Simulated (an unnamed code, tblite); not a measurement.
# SrMoO₄ with GFN1-xTB from a Python script

These are simulated results from tblite 0.8.0, not measurements. The cell began as a measured structure and was relaxed with r2SCAN in plane waves (unnamed code). All runs are without spin polarisation.

It is tetragonal, I4_1/a (No. 88); a = 5.410 Å, c = 11.986 Å in the conventional setting, 14.62 Å³ an atom. Sr is surrounded by 8 O at 2.58–2.61 Å; Mo is surrounded by 4 O at 1.77 Å; O is surrounded by 1 Mo at 1.77 Å and 2 Sr at 2.58–2.61 Å.

tblite solves periodic systems at the zone centre alone, so the script builds a cluster of 2×2×1 conventional cells (96 atoms), which folds in a coarse mesh of k points.

Input script:

```python
import json
from ase import Atoms
from ase.build import make_supercell
from ase.units import Bohr, GPa, Hartree
from tblite.interface import Calculator

atoms = Atoms(['Sr', 'Sr', 'Mo', 'Mo', 'O', 'O', 'O', 'O', 'O', 'O', 'O', 'O'],
              cell=[[-2.70523496, 2.70523496, 5.99313255], [2.70523496, -2.70523496, 5.99313255], [2.70523496, 2.70523496, -5.99313255]],
              scaled_positions=[[0.75, 0.25, 0.5], [0.0, 0.0, 0.0], [0.25, 0.75, 0.5], [0.5, 0.5, 0.0], [0.030491965, 0.904813616, 0.598306753], [0.654813616, 0.556506862, 0.374321651], [0.306506862, 0.432185212, 0.401693247], [0.182185212, 0.280491965, 0.625678349], [0.719508035, 0.345186384, 0.901693247], [0.095186384, 0.693493138, 0.125678349], [0.443493138, 0.817814788, 0.098306753], [0.567814788, 0.969508035, 0.874321651]],
              pbc=True)
cluster = make_supercell(atoms, [[0, 2, 2], [2, 0, 2], [1, 1, 0]])
calc = Calculator('GFN1-xTB', cluster.numbers, cluster.positions / Bohr, lattice=cluster.cell[:] / Bohr, periodic=cluster.pbc)
calc.set('temperature', 0.02 / Hartree)
calc.set('max-iter', 150)
res = calc.singlepoint()
levels = res.get('orbital-energies') * Hartree
nv = round(res.get('orbital-occupations').sum() / 2)
cells = len(cluster) // len(atoms)
out = {'energy_per_cell': res.get('energy') * Hartree / cells, 'homo': levels[nv - 1], 'lumo': levels[nv],
       'stress': (-res.get('virial') * Hartree / cluster.get_volume() / GPa).tolist(), 'charges': res.get('charges')[:len(atoms)].tolist(), 'electrons': 2 * nv / cells}
json.dump(out, open('results.json', 'w'))
for key, value in out.items():
    print(key, value)
```

Command: `python run.py`.

Output:

```
------------------------------------------------------------
  cycle        total energy    energy error   density error
------------------------------------------------------------
      1     -135.7834609985  -1.3628595E+02   1.5669420E+00
      2      37997.88541676   3.8133669E+04   5.3158525E+00
      3      21523.12260415  -1.6474763E+04   3.6693243E+00
      4      12955.59232068  -8.5675303E+03   2.7383435E+00
      5      47645.36624848   3.4689774E+04   5.8351493E+00
      6      39466.76926495  -8.1785970E+03   5.2677367E+00
      7      31510.58610127  -7.9561832E+03   4.3752170E+00
      8      34739.64258600   3.2290565E+03   4.7534635E+00
      9      33290.41960000  -1.4492230E+03   4.5638775E+00
     10      32661.09779722  -6.2932180E+02   4.4802068E+00
     11      32100.76980703  -5.6032799E+02   4.4040280E+00
     12      32035.02192930  -6.5747878E+01   4.3933731E+00
     13      32027.51228635  -7.5096429E+00   4.3901437E+00
     14      31956.99474456  -7.0517542E+01   4.3905077E+00
     15      31603.83384200  -3.5316090E+02   4.3652980E+00
     16      30595.76225978  -1.0080716E+03   4.2491457E+00
     17      30470.17381830  -1.2558844E+02   4.2231884E+00
     18      30457.21633630  -1.2957482E+01   4.2257585E+00
     19      30175.90949820  -2.8130684E+02   4.2193143E+00
     20      29384.57659730  -7.9133290E+02   4.1465371E+00
     21      28153.20132007  -1.2313753E+03   3.9872340E+00
     22      27169.75655512  -9.8344476E+02   3.8466319E+00
     23      27170.26521609   5.0866097E-01   3.8464494E+00
     24      25661.30687780  -1.5089583E+03   3.6947967E+00
     25      22504.28224918  -3.1570246E+03   3.3444723E+00
     26      22077.36492207  -4.2691733E+02   3.2912380E+00
     27      21688.80851266  -3.8855641E+02   3.2659741E+00
     28      19345.53967640  -2.3432688E+03   3.0803182E+00
     29      19605.09414754   2.5955447E+02   3.1200115E+00
     30      11878.28181296  -7.7268123E+03   2.5954510E+00
     31      13389.97172961   1.5116899E+03   2.7460626E+00
     32      7611.345834212  -5.7786259E+03   2.1554789E+00
     33      7621.191197977   9.8453638E+00   2.1557665E+00
     34      6894.478331716  -7.2671287E+02   2.0754278E+00
     35      6446.851439561  -4.4762689E+02   1.8932934E+00
     36      4748.104363874  -1.6987471E+03   1.6907240E+00
     37      843.3097667748  -3.9047946E+03   7.9849069E-01
     38      14516.02797331   1.3672718E+04   2.6819829E+00
     39      17812.24838755   3.2962204E+03   2.8715735E+00
     40      14757.63776916  -3.0546106E+03   2.6042826E+00
     41      14.37201283208  -1.4743266E+04   1.0213215E+00
     42      2940.666130812   2.9262941E+03   1.3546531E+00
     43      2387.735895666  -5.5293024E+02   1.2964655E+00
     44      2395.663973817   7.9280782E+00   1.2983876E+00
     45      1751.781300054  -6.4388267E+02   1.2028786E+00
     46      1712.906157730  -3.8875142E+01   1.1964632E+00
     47      1711.344249709  -1.5619080E+00   1.1963911E+00
     48      1206.743633377  -5.0460062E+02   1.1061734E+00
     49     -227.2909214977  -1.4340346E+03   7.6977736E-01
     50      4070.931414080   4.2982223E+03   1.5300724E+00
     51      7908.119061585   3.8371876E+03   2.0420487E+00
     52      1475.778783372  -6.4323403E+03   1.2061269E+00
     53      487.3603005334  -9.8841848E+02   9.3165875E-01
     54     -274.7650394221  -7.6212534E+02   8.0961688E-01
     55      2358.326366921   2.6330914E+03   1.2792305E+00
     56      1456.706516524  -9.0161985E+02   1.1628604E+00
     57      7793.278365253   6.3365718E+03   2.0678749E+00
     58      10156.93046021   2.3636521E+03   2.2394447E+00
     59      4975.398217788  -5.1815322E+03   1.6780467E+00
     60     -313.8876149709  -5.2892858E+03   1.0083392E+00
     61     -160.8339125876   1.5305370E+02   1.0685436E+00
     62      20319.61526666   2.0480449E+04   2.9909973E+00
     63      12197.79039559  -8.1218249E+03   2.3491441E+00
     64      10381.12527718  -1.8166651E+03   2.1991769E+00
     65      9552.075529176  -8.2904975E+02   2.1261113E+00
     66      10322.19380132   7.7011827E+02   2.2032795E+00
     67      10104.43814477  -2.1775566E+02   2.1856423E+00
     68      12555.21989344   2.4507817E+03   2.3901730E+00
     69      8955.238041285  -3.5999819E+03   2.0654019E+00
     70      11573.64278332   2.6184047E+03   2.2780733E+00
     71      11957.61067071   3.8396789E+02   2.3079211E+00
     72      12426.28683578   4.6867617E+02   2.3412683E+00
     73      12762.03900039   3.3575216E+02   2.3691941E+00
     74      7659.466890594  -5.1025721E+03   1.9321309E+00
     75      9099.323460737   1.4398566E+03   2.0690239E+00
     76      9031.712118063  -6.7611343E+01   2.0636017E+00
     77      5550.924859129  -3.4807873E+03   1.7258176E+00
     78      6241.414193785   6.9048933E+02   1.7965622E+00
     79      7362.613610695   1.1211994E+03   1.8831488E+00
     80      8033.528534418   6.7091492E+02   1.9218132E+00
     81      8510.653479326   4.7712494E+02   1.9405006E+00
     82      3326.673664246  -5.1839798E+03   1.2778613E+00
     83      2.059037296796  -3.3246146E+03   4.9360403E-01
     84      333.0669877054   3.3100795E+02   5.5464484E-01
     85      64.10765170750  -2.6895934E+02   5.0392446E-01
     86      806.3449844239   7.4223733E+02   7.0170185E-01
     87     -332.9554564886  -1.1393004E+03   1.6973078E-01
     88     -153.4087153164   1.7954674E+02   3.2121580E-01
     89     -193.9686733779  -4.0559958E+01   2.8716069E-01
     90     -275.5651274481  -8.1596454E+01   2.0671218E-01
     91     -305.1226934704  -2.9557566E+01   1.6424894E-01
     92     -274.1820482632   3.0940645E+01   1.8784022E-01
     93     -331.2544172624  -5.7072369E+01   6.8316779E-02
     94     -282.9977649358   4.8256652E+01   1.3817148E-01
     95     -267.3801753216   1.5617590E+01   1.6139681E-01
     96     -307.4555440639  -4.0075369E+01   1.0767835E-01
     97     -337.8513789493  -3.0395835E+01   3.0344037E-02
     98     -336.9841473050   8.6723164E-01   3.1000919E-02
     99     -317.2143381786   1.9769809E+01   8.7295143E-02
    100     -301.4690403905   1.5745298E+01   1.1480028E-01
    101     -337.5191017638  -3.6050061E+01   2.0495850E-02
    102     -334.1256663742   3.3934354E+00   3.9416519E-02
    103     -337.5663382505  -3.4406719E+00   1.2126333E-02
    104     -337.6359977202  -6.9659470E-02   9.0199851E-03
    105     -337.7368158774  -1.0081816E-01   7.2948547E-03
    106     -337.8460136465  -1.0919777E-01   2.5374048E-03
    107     -337.7109451548   1.3506849E-01   7.7070960E-03
    108     -337.6103139268   1.0063123E-01   9.9079701E-03
    109     -337.6048525094   5.4614175E-03   1.0029968E-02
    110     -337.8571351956  -2.5228269E-01   1.2811836E-03
    111     -337.8568017448   3.3345083E-04   4.6190354E-04
    112     -337.8413419688   1.5459776E-02   2.4468990E-03
    113     -337.8466257389  -5.2837701E-03   2.1233308E-03
    114     -337.8562276494  -9.6019106E-03   8.8951238E-04
    115     -337.8570916359  -8.6398645E-04   5.3512554E-04
    116     -337.8570970346  -5.3986820E-06   4.5609129E-04
    117     -337.8569558925   1.4114207E-04   4.2571363E-04
    118     -337.8565250904   4.3080210E-04   5.4826025E-04
    119     -337.8567671659  -2.4207547E-04   4.3571187E-04
    120     -337.8569034595  -1.3629363E-04   3.3561482E-04
    121     -337.8568533688   5.0090669E-05   3.2176761E-04
    122     -337.8570457810  -1.9241215E-04   1.6471735E-04
    123     -337.8570525996  -6.8185674E-06   1.4029391E-04
    124     -337.8570496599   2.9396569E-06   1.3470768E-04
    125     -337.8570867790  -3.7119111E-05   5.8511417E-05
    126     -337.8570820502   4.7288080E-06   6.9324067E-05
    127     -337.8570796141   2.4360863E-06   7.6132454E-05
    128     -337.8570929750  -1.3360901E-05   2.7610397E-05
    129     -337.8570944103  -1.4352811E-06   1.2361518E-05
    130     -337.8570943410   6.9282805E-08   1.2167067E-05
------------------------------------------------------------

energy_per_cell -1149.1949768980696
homo -79.69015763457853
lumo -79.26404337112615
stress [[-12.798645002878903, -0.0015283183001699122, -0.026630917800443007], [-0.0015283183001699105, -12.791518035099688, -0.001588235154251964], [-0.026630917800442987, -0.001588235154251582, -8.864761691489313]]
charges [-1.928340751970654, -1.9354110691927529, 2.60467016777939, 2.6084030626539345, -0.1672596903860819, -0.17403714458844055, -0.1716894366746038, -0.16827273474237714, -0.17190350166316137, -0.16707279363373284, -0.16721529864574247, -0.17439522618135483]
electrons 64.0
```

The cycle table is in hartree for the whole cluster, and the lines after it are in eV (the energy for one cell). The printed stress is in GPa and positive in compression, and the pressure is its mean diagonal.

GFN1-xTB gives a gap of 0.43 eV. On the same cell, plane-wave PBE (unnamed code, 6×6×6 k points and the special points) gives a gap of 3.78 eV and r2SCAN a gap of 4.16 eV; on shared hosts these took about 27 and 66 core-seconds on the 12-atom cell. Semilocal gaps usually lie below measured ones. xTB was fitted to molecules, so gaps, charges and pressures of solids can be far off, and the gap also depends on the size of the cluster.

The pressure on this cell is -11.5 GPa (positive in compression).

xTB was fitted mostly to molecules, and a small cluster samples few k points, so gaps, pressures and kinks along a curve can be far from a solid's.

Spin-orbit coupling is left out.
